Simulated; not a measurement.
## CsHF2: consecutive steps of a trajectory

The calculation used an electronic-structure code, DFT PBEsol, scalar-relativistic, plane waves, PAW. Cutoff 420 eV, shifted (0.5, 0.5, 0.5 steps) 2×2×2 k-points, Fermi–Dirac smearing of 0.16 eV. The mesh is coarse. No spin polarisation.

16 atoms, starting at 1.06 times the perfect crystal's volume (space group I4/mcm, the cell as given, not relaxed at this level); Langevin thermostat at 1800 K (friction 0.005 fs⁻¹), fixed cell; 64 steps of 0.5 fs. The run is short and not equilibrated.

Positions in Å, velocities in 0.01 Å/fs, forces in eV/Å; dE is the potential energy from the first frame shown.

```xyz
16
Lattice="6.2325 0.0000 0.0000 0.0000 6.2325 0.0000 0.0000 0.0000 7.9302" Properties=species:S:1:pos:R:3:v100:R:3:forces:R:3 pbc="T T T" time_fs=10.50 dE_eV=0.0000 T_K=1514
Cs    0.0331   -0.0059    5.9610    0.3318   -0.1458    0.1676    0.0250    0.0040    0.0500
Cs    3.0855    3.1179    2.0632   -0.2857   -0.0045    0.7195    0.0838    0.0052   -0.2840
Cs    0.0583    0.0162    1.9903    0.6305    0.1866    0.0323    0.0119    0.0074   -0.0744
Cs    3.0793    3.1307    5.8626   -0.4046    0.1393   -0.8297    0.0441   -0.0748    0.2709
H     0.2261    2.9669   -0.1333    1.0882    4.5918    2.5532   -1.2687    0.5686    0.8733
H     3.4179   -0.1689    4.1403   -3.2551   -1.4499   -4.5913   -1.0824    0.8159   -0.9550
H     2.9928   -0.0699    0.0965    0.0449   -0.1093   -4.6717   -0.0434    0.2580   -0.7897
H     0.0044    3.2111    3.9553    0.6144    1.5333    0.0818   -0.1527   -0.1066   -0.2917
F     2.3212    5.3085    3.9932    0.5941   -0.9819    0.4845    0.8181    0.0873    0.3884
F     5.4738    2.2351   -0.0770    0.6955   -1.1979   -0.8947    0.4633   -0.3538   -0.4203
F     0.8870    2.3194    3.8221    0.2541    0.2894   -1.0259   -1.1964    1.1352    0.3635
F     3.7786    5.4092    0.0045   -1.5213    0.1946   -0.2343    0.2380   -0.3051    0.3731
F     0.7313    3.9282    0.1195   -0.8095   -0.1099    0.8450    0.7266   -0.2275   -0.4642
F     3.9667    0.7538    3.9438    0.3291   -0.5726   -0.1912    0.1454   -0.8284    0.5210
F     2.1683    0.7820   -0.1217   -1.0912   -0.3260   -0.9582   -0.0825    0.1237    0.4069
F     5.3444    4.0164    3.9941   -0.5373    0.7052    0.0171    1.2699   -1.1090    0.0323
16
Lattice="6.2325 0.0000 0.0000 0.0000 6.2325 0.0000 0.0000 0.0000 7.9302" Properties=species:S:1:pos:R:3:v100:R:3:forces:R:3 pbc="T T T" time_fs=11.00 dE_eV=-0.0559 T_K=1552
Cs    0.0348   -0.0066    5.9618    0.3444   -0.1415    0.1882   -0.0001    0.0279    0.0474
Cs    3.0840    3.1179    2.0667   -0.2975    0.0029    0.6968    0.1054   -0.0123   -0.2994
Cs    0.0613    0.0171    1.9904    0.5803    0.1781    0.0198   -0.0037    0.0306   -0.0776
Cs    3.0772    3.1314    5.8585   -0.4258    0.1413   -0.8137    0.0621   -0.0980    0.2849
H     0.2314    2.9899   -0.1187    1.0083    4.5339    3.2607   -1.3067    0.3198    0.7432
H     3.4007   -0.1750    4.1173   -3.6093   -0.9894   -4.5858   -1.0252    0.8104   -0.8368
H     2.9928   -0.0696    0.0723   -0.0671    0.2590   -5.0072   -0.1144    0.3035   -0.6688
H     0.0063    3.2189    3.9548    0.1329    1.5861   -0.2970   -0.1950   -0.1246   -0.3012
F     2.3246    5.3033    3.9956    0.7515   -1.0771    0.4910    0.8245    0.1286    0.3349
F     5.4773    2.2291   -0.0817    0.6912   -1.2289   -0.9533    0.3889   -0.3469   -0.3754
F     0.8882    2.3211    3.8168    0.2471    0.4042   -1.0752   -1.2015    1.1626    0.3744
F     3.7709    5.4100    0.0033   -1.5856    0.1361   -0.2383    0.3398   -0.3977    0.3191
F     0.7274    3.9277    0.1236   -0.7472   -0.1201    0.7967    0.8247    0.0000   -0.3829
F     3.9682    0.7510    3.9428    0.2895   -0.5505   -0.1784    0.0862   -0.8429    0.4565
F     2.1628    0.7803   -0.1266   -1.1309   -0.3391   -1.0255   -0.1042    0.1651    0.3538
F     5.3416    4.0199    3.9941   -0.5840    0.6872   -0.0203    1.3192   -1.1262    0.0280
16
Lattice="6.2325 0.0000 0.0000 0.0000 6.2325 0.0000 0.0000 0.0000 7.9302" Properties=species:S:1:pos:R:3:v100:R:3:forces:R:3 pbc="T T T" time_fs=11.50 dE_eV=-0.1070 T_K=1586
Cs    0.0364   -0.0073    5.9627    0.2876   -0.1254    0.1599   -0.0264    0.0509    0.0438
Cs    3.0824    3.1180    2.0702   -0.3493    0.0039    0.7026    0.1272   -0.0298   -0.3148
Cs    0.0642    0.0180    1.9905    0.5683    0.1808    0.0192   -0.0203    0.0534   -0.0803
Cs    3.0751    3.1321    5.8545   -0.4357    0.1520   -0.8080    0.0795   -0.1212    0.2995
H     0.2343    3.0137   -0.1007    0.1260    4.9252    3.9064   -1.3740   -0.0091    0.5779
H     3.3811   -0.1798    4.0930   -4.2167   -0.9176   -5.1035   -0.9537    0.7910   -0.7045
H     2.9923   -0.0691    0.0464   -0.1429   -0.0411   -5.3099   -0.1807    0.3467   -0.5468
H     0.0073    3.2261    3.9530    0.2903    1.2905   -0.4109   -0.2338   -0.1380   -0.3018
F     2.3283    5.2978    3.9981    0.7328   -1.1475    0.4951    0.8198    0.1741    0.2737
F     5.4809    2.2229   -0.0865    0.7739   -1.2415   -0.9871    0.3072   -0.3423   -0.3233
F     0.8894    2.3233    3.8117    0.2256    0.4677   -0.9825   -1.2068    1.1850    0.3803
F     3.7633    5.4105    0.0024   -1.4482    0.0791   -0.1213    0.4321   -0.4822    0.2662
F     0.7238    3.9274    0.1273   -0.7006    0.0194    0.7078    0.9604    0.3106   -0.2734
F     3.9696    0.7482    3.9422    0.2603   -0.5609   -0.0812    0.0233   -0.8457    0.3849
F     2.1570    0.7786   -0.1320   -1.1855   -0.3470   -1.1172   -0.1196    0.2003    0.2998
F     5.3386    4.0232    3.9941   -0.6283    0.6430    0.0123    1.3658   -1.1436    0.0189
16
Lattice="6.2325 0.0000 0.0000 0.0000 6.2325 0.0000 0.0000 0.0000 7.9302" Properties=species:S:1:pos:R:3:v100:R:3:forces:R:3 pbc="T T T" time_fs=12.00 dE_eV=-0.1483 T_K=1640
Cs    0.0378   -0.0080    5.9635    0.2619   -0.1529    0.1536   -0.0541    0.0725    0.0396
Cs    3.0807    3.1180    2.0737   -0.3464    0.0174    0.7108    0.1495   -0.0476   -0.3309
Cs    0.0670    0.0189    1.9906    0.5642    0.1734   -0.0018   -0.0384    0.0752   -0.0826
Cs    3.0728    3.1328    5.8504   -0.4686    0.1338   -0.8425    0.0968   -0.1444    0.3152
H     0.2336    3.0387   -0.0805   -0.4132    4.9669    4.1402   -1.4779   -0.4237    0.3906
H     3.3584   -0.1836    4.0656   -4.8303   -0.6393   -5.8102   -0.8633    0.7611   -0.5478
H     2.9909   -0.0691    0.0200   -0.4180    0.0453   -5.2071   -0.2363    0.3860   -0.4281
H     0.0089    3.2326    3.9519    0.3281    1.3402   -0.0234   -0.2736   -0.1516   -0.3066
F     2.3321    5.2920    4.0005    0.8106   -1.1472    0.4668    0.8009    0.2220    0.2000
F     5.4848    2.2167   -0.0913    0.7595   -1.2249   -0.9130    0.2233   -0.3347   -0.2690
F     0.8905    2.3257    3.8067    0.2013    0.4767   -1.0103   -1.2133    1.2084    0.3882
F     3.7561    5.4105    0.0020   -1.4416   -0.0730   -0.0521    0.5060   -0.5519    0.2164
F     0.7206    3.9277    0.1308   -0.5743    0.0955    0.6666    1.1362    0.7046   -0.1444
F     3.9707    0.7453    3.9420    0.1850   -0.5898   -0.0020   -0.0443   -0.8381    0.3011
F     2.1510    0.7769   -0.1374   -1.2246   -0.3278   -1.0498   -0.1259    0.2239    0.2470
F     5.3352    4.0265    3.9941   -0.7408    0.6875    0.0045    1.4145   -1.1618    0.0113
16
Lattice="6.2325 0.0000 0.0000 0.0000 6.2325 0.0000 0.0000 0.0000 7.9302" Properties=species:S:1:pos:R:3:v100:R:3:forces:R:3 pbc="T T T" time_fs=12.50 dE_eV=-0.1746 T_K=1617
Cs    0.0391   -0.0088    5.9642    0.2647   -0.1585    0.1208   -0.0822    0.0927    0.0349
Cs    3.0789    3.1180    2.0772   -0.3502   -0.0183    0.6849    0.1703   -0.0654   -0.3477
Cs    0.0698    0.0198    1.9906    0.5421    0.1942    0.0104   -0.0570    0.0961   -0.0847
Cs    3.0705    3.1334    5.8462   -0.4499    0.1014   -0.8309    0.1123   -0.1673    0.3315
H     0.2292    3.0632   -0.0592   -1.3911    4.7282    4.3151   -1.6173   -0.8921    0.1998
H     3.3328   -0.1856    4.0352   -5.4093   -0.1491   -6.2911   -0.7513    0.7198   -0.3686
H     2.9885   -0.0696   -0.0058   -0.5744   -0.2572   -5.0968   -0.2775    0.4175   -0.3162
H     0.0099    3.2400    3.9514    0.0592    1.5815   -0.1841   -0.3173   -0.1636   -0.3146
F     2.3360    5.2864    4.0028    0.7403   -1.1072    0.4593    0.7652    0.2713    0.1141
F     5.4884    2.2105   -0.0961    0.6918   -1.2523   -1.0308    0.1453   -0.3211   -0.2152
F     0.8917    2.3280    3.8014    0.2726    0.4370   -1.1132   -1.2185    1.2305    0.3981
F     3.7490    5.4100    0.0018   -1.3711   -0.1456    0.0035    0.5601   -0.6046    0.1708
F     0.7178    3.9282    0.1339   -0.5511    0.1342    0.6022    1.3436    1.1487   -0.0111
F     3.9716    0.7427    3.9418    0.1432   -0.4433   -0.0793   -0.1167   -0.8197    0.2070
F     2.1450    0.7752   -0.1427   -1.1772   -0.3425   -1.0766   -0.1258    0.2383    0.1971
F     5.3316    4.0298    3.9943   -0.7025    0.6299    0.0502    1.4668   -1.1812    0.0050
16
Lattice="6.2325 0.0000 0.0000 0.0000 6.2325 0.0000 0.0000 0.0000 7.9302" Properties=species:S:1:pos:R:3:v100:R:3:forces:R:3 pbc="T T T" time_fs=13.00 dE_eV=-0.1886 T_K=1651
Cs    0.0404   -0.0096    5.9648    0.2501   -0.1767    0.1117   -0.1085    0.1093    0.0295
Cs    3.0771    3.1178    2.0808   -0.3806   -0.0606    0.7328    0.1882   -0.0816   -0.3653
Cs    0.0725    0.0207    1.9906    0.5416    0.1678    0.0036   -0.0742    0.1141   -0.0869
Cs    3.0682    3.1339    5.8421   -0.4517    0.1009   -0.8032    0.1243   -0.1889    0.3479
H     0.2191    3.0857   -0.0376   -2.6919    4.1402    4.2950   -1.7595   -1.3401    0.0279
H     3.3054   -0.1854    4.0041   -5.4927    0.2119   -6.1375   -0.6196    0.6714   -0.1812
H     2.9864   -0.0705   -0.0327   -0.2835   -0.0664   -5.6542   -0.3154    0.4431   -0.2024
H     0.0109    3.2475    3.9500    0.3380    1.4443   -0.3845   -0.3627   -0.1740   -0.3160
F     2.3398    5.2808    4.0050    0.7946   -1.1206    0.4057    0.7148    0.3221    0.0227
F     5.4919    2.2043   -0.1012    0.7114   -1.2396   -1.0084    0.0760   -0.2990   -0.1629
F     0.8933    2.3301    3.7959    0.3831    0.4112   -1.0862   -1.2224    1.2505    0.4053
F     3.7423    5.4089    0.0017   -1.3389   -0.2776   -0.0400    0.6007   -0.6417    0.1247
F     0.7148    3.9292    0.1370   -0.6360    0.2420    0.6233    1.5477    1.5672    0.1051
F     3.9723    0.7406    3.9415    0.1624   -0.4079   -0.0332   -0.1945   -0.7955    0.1104
F     2.1388    0.7736   -0.1481   -1.3060   -0.2912   -1.0863   -0.1143    0.2437    0.1460
F     5.3284    4.0329    3.9946   -0.5548    0.6070    0.0953    1.5195   -1.2003   -0.0049
16
Lattice="6.2325 0.0000 0.0000 0.0000 6.2325 0.0000 0.0000 0.0000 7.9302" Properties=species:S:1:pos:R:3:v100:R:3:forces:R:3 pbc="T T T" time_fs=13.50 dE_eV=-0.1970 T_K=1687
Cs    0.0415   -0.0104    5.9654    0.1963   -0.1523    0.1590   -0.1321    0.1200    0.0227
Cs    3.0752    3.1175    2.0845   -0.3639   -0.0755    0.7771    0.2029   -0.0945   -0.3837
Cs    0.0754    0.0216    1.9906    0.6076    0.1659   -0.0123   -0.0896    0.1271   -0.0887
Cs    3.0660    3.1344    5.8381   -0.4374    0.0796   -0.7885    0.1328   -0.2073    0.3640
H     0.2040    3.1041   -0.0159   -3.3658    3.1372    4.3660   -1.8553   -1.6695   -0.1055
H     3.2776   -0.1829    3.9729   -5.6037    0.7574   -6.2606   -0.4737    0.6147    0.0079
H     2.9851   -0.0704   -0.0610   -0.2405    0.0770   -5.6408   -0.3483    0.4516   -0.0839
H     0.0120    3.2548    3.9469    0.0897    1.4542   -0.8286   -0.4056   -0.1823   -0.3060
F     2.3439    5.2754    4.0070    0.8090   -1.0277    0.3914    0.6487    0.3704   -0.0705
F     5.4957    2.1979   -0.1065    0.7921   -1.3416   -1.0774    0.0215   -0.2652   -0.1108
F     0.8951    2.3323    3.7905    0.3266    0.4767   -1.0928   -1.2262    1.2674    0.4080
F     3.7357    5.4073    0.0015   -1.2898   -0.3800   -0.0695    0.6231   -0.6539    0.0758
F     0.7120    3.9305    0.1402   -0.4774    0.3033    0.6521    1.6928    1.8595    0.1840
F     3.9730    0.7386    3.9413    0.1182   -0.3923   -0.0482   -0.2718   -0.7615    0.0142
F     2.1322    0.7721   -0.1534   -1.3359   -0.3313   -1.0388   -0.0883    0.2423    0.0929
F     5.3257    4.0360    3.9952   -0.5143    0.6366    0.1401    1.5690   -1.2188   -0.0206
```

**Question.** What is the next frame? The thermostat's random kicks make it one of many possible.

**Answer.**
```xyz
16
Lattice="6.2325 0.0000 0.0000 0.0000 6.2325 0.0000 0.0000 0.0000 7.9302" Properties=species:S:1:pos:R:3:v100:R:3:forces:R:3 pbc="T T T" time_fs=14.00 dE_eV=-0.2088 T_K=1744
Cs    0.0424   -0.0113    5.9663    0.1693   -0.1732    0.1727   -0.1541    0.1228    0.0137
Cs    3.0733    3.1171    2.0885   -0.4058   -0.0587    0.8094    0.2148   -0.1019   -0.4025
Cs    0.0784    0.0224    1.9905    0.6108    0.1613   -0.0167   -0.1041    0.1332   -0.0899
Cs    3.0638    3.1348    5.8342   -0.4642    0.0940   -0.7882    0.1384   -0.2201    0.3795
H     0.1835    3.1171    0.0067   -4.8153    2.0564    4.6403   -1.8479   -1.8025   -0.1968
H     3.2494   -0.1769    3.9408   -5.6655    1.6296   -6.5410   -0.3149    0.5457    0.2037
H     2.9828   -0.0694   -0.0896   -0.6891    0.3540   -5.7650   -0.3571    0.4303    0.0379
H     0.0141    3.2616    3.9423    0.7429    1.2788   -1.0371   -0.4475   -0.1945   -0.2847
F     2.3478    5.2708    4.0090    0.7610   -0.8101    0.4205    0.5677    0.4169   -0.1676
F     5.4996    2.1911   -0.1117    0.7940   -1.3730   -1.0163   -0.0169   -0.2170   -0.0542
F     0.8965    2.3349    3.7854    0.2244    0.5399   -0.9289   -1.2294    1.2845    0.4056
F     3.7292    5.4050    0.0011   -1.3013   -0.5595   -0.0879    0.6121   -0.6283    0.0233
F     0.7096    3.9321    0.1434   -0.4883    0.3307    0.6194    1.7218    1.9461    0.2182
F     3.9736    0.7369    3.9412    0.0997   -0.3043   -0.0107   -0.3485   -0.7160   -0.0846
F     2.1252    0.7705   -0.1586   -1.4354   -0.2868   -1.0206   -0.0503    0.2340    0.0406
F     5.3230    4.0390    3.9960   -0.5618    0.5681    0.1657    1.6161   -1.2333   -0.0422
```

Wall time of the runs with 16 atoms in the input: PBEsol single point, 1.8 s; PBEsol dynamics run, 63 s. They ran on 4 threads (processor not recorded). Launch command: `dft run input.yaml --threads 4 --pin off --max-ram 5120MiB --backend cpu --events-out ev --progress --plain --runs-dir out`. The times give a sense of scale, and aren't a controlled comparison. The program was a development build.
